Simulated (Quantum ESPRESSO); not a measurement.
A calculation with Quantum ESPRESSO 7.5 of TlBi2 (ASE script, structure from a P1 CIF):

The input run.py:

```python
import numpy as np
from ase.calculators.espresso import Espresso, EspressoProfile
from ase.io import read

atoms = read('TlBi2.cif')

input_data = {
    'control': {'calculation': 'scf', 'prefix': 'pwscf', 'outdir': './tmp', 'tprnfor': True, 'tstress': True, 'disk_io': 'nowf'},
    'system': {'ecutwfc': 66.0, 'nbnd': 30, 'occupations': 'smearing', 'smearing': 'fd', 'degauss': 0.00367493},
    'electrons': {'conv_thr': 6e-10, 'electron_maxstep': 120, 'mixing_beta': 0.5},
}
pseudopotentials = {'Tl': 'Tl.upf', 'Bi': 'Bi.upf'}
profile = EspressoProfile(command='mpirun -n 2 pw.x -nk 2', pseudo_dir='pseudo')
dft = Espresso(profile=profile, input_data=input_data, pseudopotentials=pseudopotentials, kpts=(6, 6, 8), koffset=(0, 0, 0))
atoms.calc = dft

print(f'energy {atoms.get_potential_energy():.8f} eV')
print('forces (eV/A)')
print(np.round(atoms.get_forces(), 6))
print('stress (eV/A^3, Voigt)')
print(np.round(atoms.get_stress(), 8))
print(f'Fermi level {dft.get_fermi_level():.4f} eV')
```

File TlBi2.cif:

```cif
data_TlBi2
_cell_length_a 5.70866450
_cell_length_b 5.70866450
_cell_length_c 3.39375558
_cell_angle_alpha 90.00000000
_cell_angle_beta 90.00000000
_cell_angle_gamma 120.00000000
_space_group_name_H-M_alt 'P1'
_space_group_name_Hall 'P 1'
_space_group_IT_number 1
loop_
_space_group_symop_operation_xyz
'x,y,z'
loop_
_atom_site_label
_atom_site_type_symbol
_atom_site_symmetry_multiplicity
_atom_site_Wyckoff_symbol
_atom_site_fract_x
_atom_site_fract_y
_atom_site_fract_z
_atom_site_occupancy
Bi1 Bi 1 a 0.3333333333 0.6666666667 0.5000000000 1
Bi2 Bi 1 a 0.6666666667 0.3333333333 0.5000000000 1
Tl1 Tl 1 a 0.0000000000 0.0000000000 0.0000000000 1
```

Potentials or basis: PseudoDojo 0.4.1 SR PBEsol standard.

Run with:

```console
$ OMP_NUM_THREADS=1 python run.py
```

The cell is a database's computed one.

Q: Write the same calculation in another form: native input, structure typed inline.

A: As run:

Contents of pw.in:

```
&CONTROL
  calculation = 'scf'
  prefix = 'pwscf'
  outdir = './tmp'
  pseudo_dir = './pseudo'
  tprnfor = .true.
  tstress = .true.
  disk_io = 'low'
/
&SYSTEM
  ibrav = 0
  celldm(1) = 8
  nat = 3
  ntyp = 2
  ecutwfc = 66
  nbnd = 30
  occupations = 'smearing'
  smearing = 'fd'
  degauss = 0.00367493
/
&ELECTRONS
  conv_thr = 6d-10
  electron_maxstep = 120
  mixing_beta = 0.5
/
ATOMIC_SPECIES
Bi   208.9804 Bi.upf
Tl   204.3800 Tl.upf
CELL_PARAMETERS alat
  1.3484765559581   0.0000000000000   0.0000000000000
 -0.6742382779791   1.1678149538658   0.0000000000000
  0.0000000000000   0.0000000000000   0.8016585725151
ATOMIC_POSITIONS crystal
Bi     0.3333333333    0.6666666667    0.5000000000
Bi     0.6666666667    0.3333333333    0.5000000000
Tl     0.0000000000    0.0000000000    0.0000000000
K_POINTS automatic
6 6 8 0 0 0
```

The input pp_density.in:

```
&INPUTPP
  prefix = 'pwscf'
  outdir = './tmp'
  filplot = 'density.dat'
  plot_num = 0
/
&PLOT
  nfile = 1
  filepp(1) = 'density.dat'
  iflag = 3
  output_format = 6
  fileout = 'density.cube'
/
```

pp_potential.in

```
&INPUTPP
  prefix = 'pwscf'
  outdir = './tmp'
  filplot = 'potential.dat'
  plot_num = 11
/
&PLOT
  nfile = 1
  filepp(1) = 'potential.dat'
  iflag = 3
  output_format = 6
  fileout = 'potential.cube'
/
```

Contents of pp_elf.in:

```
&INPUTPP
  prefix = 'pwscf'
  outdir = './tmp'
  filplot = 'elf.dat'
  plot_num = 8
/
&PLOT
  nfile = 1
  filepp(1) = 'elf.dat'
  iflag = 3
  output_format = 6
  fileout = 'elf.cube'
/
```

Potentials or basis: PseudoDojo 0.4.1 SR PBEsol standard.

Command:

```sh
$ OMP_NUM_THREADS=1 mpirun -n 2 pw.x -nk 2 -in pw.in > pw.out
$ OMP_NUM_THREADS=1 mpirun -n 1 pp.x -in pp_density.in > pp_density.out
$ OMP_NUM_THREADS=1 mpirun -n 1 pp.x -in pp_potential.in > pp_potential.out
$ OMP_NUM_THREADS=1 mpirun -n 1 pp.x -in pp_elf.in > pp_elf.out
```

Both were run:

|  | ASE script, structure from a P1 CIF | native input, structure typed inline |
| --- | --- | --- |
| Pressure | -1.9 GPa | -1.9 GPa |
| Band gap on the k mesh | none (metal or under the smearing width) | none (metal or under the smearing width) |

Keys that steer only the numerical path or the files written may differ.

Caveat: spin-orbit coupling is left out, which moves the levels of the heavy elements.

Of two timed runs behind this (PBEsol single point; inputs of 3 atoms), the shorter took 45 s of wall time and the longer 49 s, on 2 MPI ranks of Arm Neoverse V2. The hosts were shared, so the times are rough.
